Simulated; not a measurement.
What is wrong with this input? (MnGa$_{4}$)

The input below was meant for crystalline MnGa$_{4}$, with r2SCAN, plane waves and PAW.

```yaml
crystal:
  lattice:
    - [-2.77186439, 2.77186439, 2.77186439]
    - [2.77186439, -2.77186439, 2.77186439]
    - [2.77186439, 2.77186439, -2.77186439]
  atoms:
    - { symbol: Mn, position: [0.0, 0.0, 0.0], spin: 1.26 }
    - { symbol: Ga, position: [0.0, 0.0, 0.5] }
    - { symbol: Ga, position: [0.0, 0.5, 0.0] }
    - { symbol: Ga, position: [0.5, 0.0, 0.0] }
    - { symbol: Ga, position: [0.5, 0.5, 0.5] }
basis:
  ecutwfc: 500
kpoints:
  mp_grid: { grid: [10, 10, 10] }
hamiltonian:
  xc: r2scan
scf:
  occupations: { method: gaussian, width: 0.1 }
  max_iter: 1
output:
  forces: true
  stress: true
  eigenvalues: true
  populations: true
magnetization:
  spin_polarized: true
```

Command:

```bash
dft run input.yaml --threads 1 --pin off --max-ram 2560MiB --backend cpu --events-out ev --progress --plain --runs-dir out
```

The program printed (HF is the Harris–Foulkes energy, dr2 the density residual in eV):

```text
Pseudopotential: Mn, paw, valence charge 15, recommended cutoff 500 eV (meta_gga)
Pseudopotential: Ga, paw, valence charge 13, recommended cutoff 500 eV (meta_gga)
Crystal: 5 atoms, lattice volume = 85.188 Å³
Basis set: ecut = 500 eV, 2171 PW (Γ), exchange–correlation on 144×144×144 points (64 copies of the dense FFT grid, shifted against one another)
Bands: 41, of which v1, the nominal top of the filled ones, is band 34 counted from 1 (33 counted from 0)
Symmetry: 48 space group operations
Space group: Im-3m (ITA 229), of the structure as read, at distance tolerance 4.4e-5 Å
k-points: 47 of 1000
PAW frozen core: Mn, regenerated for the run's functional (the file was generated under x = pbe(κ = 0.804, μ = 0.2195), c = pbe(β = 0.0667))
PAW frozen core: Ga, regenerated for the run's functional (the file was generated under x = pbe(κ = 0.804, μ = 0.2195), c = pbe(β = 0.0667))
Initial density: superposition of atomic densities
Starting moments: Σ|m| = 1.26 μB on 1 of 5 sites
SCF iter   1: HF=-19064.831687 eV  Δρ=2.59e-2 (↑2.59e-2 ↓2.55e-2) dr2=2.86e0  dr2_τ=1.48e-2  dr2_m=3.50e-2  M=0.832 μB ∫|m|=1.369 μB
spin=Collinear: Kerker preconditioning applied to the charge; magnetization (m = ρ↑ − ρ↓) channel mixes plain (no charge-response kernel on spin).
Error: did not converge after 1 iterations: dr2 = 2.86e0 (threshold 1.00e-7), under the density mixer `broyden`, which `scf.mixing.algorithm: auto` chose by the deck's other keys (type `scf.mixing.algorithm: broyden` to keep it); raise `scf.max_iter`, which need not help a stalled SCF …
```

**Question.** Which fault does the input hold?
A. Too few SCF iterations allowed
B. Lattice vectors in bohr read as angstrom
C. A cutoff far under the potentials' need
D. A charge on a gapped cell under fixed occupations
E. A Hubbard U on a species that isn't in the cell

**Answer.** A. The limit came before the density residual met its threshold. The cure is a higher or no limit.

Fix (which also takes the starting moments of the reference run):

```diff
 crystal:
   atoms:
-    - { symbol: Mn, position: [0.0, 0.0, 0.0], spin: 1.26 }
+    - { symbol: Mn, position: [0.0, 0.0, 0.0], spin: 1.24 }
 scf:
-  max_iter: 1
```

The mended run converges, with no gap, site moments (μB) Mn +1.14.

The mended run took 95 s on 1 thread of Arm Neoverse V1, with other jobs on the host, peak memory 0.79 GiB.